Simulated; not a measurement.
The calculation used DFT PBE, scalar-relativistic, plane waves, PAW. Settings: cutoff 420 eV, Γ-centred meshes spaced at most about 0.3 Å⁻¹ (2π included), Gaussian smearing. No spin polarisation.

All energies are static (0 K, no zero-point motion).

Two relaxed structures of GaSe:

A. Space group P6_3/mmc (No. 194), hexagonal, a = 3.815 Å, c = 18.213 Å. Around Ga lie 1 Ga at 2.47 Å and 3 Se at 2.49 Å; around Se lie 3 Ga at 2.49 Å.

B. Space group P-6m2 (No. 187), hexagonal, a = 3.815 Å, c = 18.222 Å. Ga on its first site is surrounded by 1 Ga at 2.47 Å and 3 Se at 2.49 Å; Ga on its second site is surrounded by 1 Ga at 2.47 Å and 3 Se at 2.49 Å; around Se on its first site lie 3 Ga at 2.49 Å; Se on its second site is surrounded by 3 Ga at 2.49 Å.

**Question.** Which form is favoured at zero pressure, and by what margin per atom?

**Answer.** They are level within the accuracy (under 1 meV/atom apart). A has space group P6_3/mmc (No. 194), 28.7 Å³/atom and a gap of 1.34 eV on its mesh; B has space group P-6m2 (No. 187), 28.7 Å³/atom and a gap of 1.34 eV. Origin: A and B, each reached from a cell as deposited in COD. Shaken at random and relaxed again, A came back.

Weakly bound directions are ill-defined at this level, which has no dispersion term (P6_3/mmc, P-6m2), and this can change margins and order among such cells. Kohn–Sham gaps at this level usually fall short of measured ones.
